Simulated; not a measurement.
# Carriers in MgO (Fm-3m)

```yaml
crystal:
  lattice:
    - [0.00000, 2.10714, 2.10714]
    - [2.10714, 0.00000, 2.10714]
    - [2.10714, 2.10714, 0.00000]
  atoms:
    - { symbol: Mg, position: [0.00000, 0.00000, 0.00000] }
    - { symbol: O, position: [0.50000, 0.50000, 0.50000] }
```

Computed, not measured; unless marked otherwise by PBEsol, all-electron LAPW, scalar-relativistic. k mesh 10×10×10, fixed occupations, basis error target 1 meV/atom. The cell was relaxed by PAW under this functional.

Extrema are searched on a 16×16×16 mesh and refined by Newton steps; masses come from band slopes 0.005 Å⁻¹ away, 1/m* = (1/ħ²) d²E/dk², negative for holes (the finite step makes the lightest masses up to about 3 % heavy). k is in units of the reciprocal vectors.

Task: Where are the band edges, and is the gap direct?

Result: The valence maximum lies at Gamma (0.000, 0.000, 0.000) and the conduction minimum at Gamma (0.000, 0.000, 0.000), so the Kohn-Sham gap of 4.621 eV is direct.

Task: What are the electron masses at the edge?

Result: The principal masses are 0.341, 0.341, 0.341 mₑ. One valley has a density-of-states mass (m₁m₂m₃)^(1/3) = 0.341; the direction-averaged conductivity mass 3/Σ(1/mᵢ) is 0.341 mₑ.

Task: Several bands lie at or near the hole edge, or its surface isn't an ellipsoid. What are the masses by direction?

Result: 

```tsv
direction	branch from the edge	its level at the point (eV from the edge)	m*/mₑ
100	1	0.000	-2.08
100	2	0.000	-2.08
100	3	0.000	-0.381
110	1	0.000	-5.59
110	2	0.000	-2.08
110	3	0.000	-0.342
111	1	0.000	-3.57
111	2	0.000	-3.57
111	3	0.000	-0.33
11-2	1	0.000	-3.67
11-2	2	0.000	-2.63
11-2	3	0.000	-0.341
```

Task: Along the Cartesian direction 11-2 the conduction slope is 0.1119 eV·Å one step out. What is it four steps out, and what does that say?

Result: 0.4466 eV·Å, 3.992 times the first; a parabola would give 4, so the band is nearly parabolic here.

Task: What electronic dielectric constant and refractive index follow from the same bands (independent particles)?

Result: ε∞ = (3.29, 3.29, 3.29), so n ≈ √ε∞ = 1.81 (mean over directions) well under the gap and the normal reflectivity is ((n − 1)/(n + 1))² = 0.084. Local fields, left out here, lower ε∞ by several per cent.

Task: What gap does PAW give in the same cell?

Result: 4.619 eV, -2 meV from the LAPW value.

Task: Cells strained by ±0.5 % (all lengths, zz alone, equal engineering shears γ in yz, zx, xy; ions relaxed) give deformation potentials. How do the edge levels move, in eV per unit strain against the centre of the top valence set?

Result: 

```tsv
point	k	side	bands	level (eV)	d/dlnV	d/dε_zz	d/dγ	split/ε_zz	split/γ
Gamma	0.00 0.00 0.00	valence	3	0.000	0.00	0.00	0.00*	2.16	11.27
Gamma	0.00 0.00 0.00	conduction	1	4.621	-9.60	-9.60	0.00*	–	–
X	-0.50 0.00 -0.50	valence	2	-1.356	1.39	-0.04	0.00*	6.20	12.13
X	-0.50 0.00 -0.50	conduction	1	8.935	-1.11	-4.56	0.00*	–	–
X	-0.50 -0.50 0.00	valence	2	-1.356	1.39	4.25	0.00*	0.00	12.13
X	-0.50 -0.50 0.00	conduction	1	8.935	-1.11	5.80	0.00*	–	–
L	-0.50 0.00 0.00	valence	2	-0.659	1.12	1.12	-2.18	2.13	8.00
L	-0.50 0.00 0.00	conduction	1	7.737	-6.21	-6.21	-3.33	–	–
L	-0.50 -0.50 -0.50	valence	2	-0.659	1.12	1.12	6.54	2.13	0.00
L	-0.50 -0.50 -0.50	conduction	1	7.737	-6.21	-6.21	10.00	–	–
```

For the triplet at Γ the single level moves against the pair by 3bε_zz and by 3√3 d (γ/2), so b = 0.72 eV and d = -4.34 eV.

Sets with another level within 0.15 eV are left out, since it mixes in under strain; the reference set stays in any case. Entries marked * vanish by symmetry to first order; what they show is the residue of the finite step. These cells use a basis error target of 0.5 meV/atom.

Caveats: semilocal gaps are low, and what follows the gap (onsets, screening, light masses) shifts with it; without spin-orbit coupling, bands that meet at the valence top are not the light and heavy holes of experiment; the frozen-core PAW files of the compared runs were fitted under PBE, their cores solved anew for this functional.

Run times: 11 timed runs behind this (inputs of 2 atoms) took 1.2 to 41 s of wall time each (median 12 s), on one thread of Arm Neoverse V1. Of these: PBEsol band structure, 41 s. Launch command: `dft run input.yaml --threads 1 --pin off --max-ram 3072MiB --backend cpu --events-out ev --progress --plain --runs-dir out`. The hosts were shared, and the program was a development build.
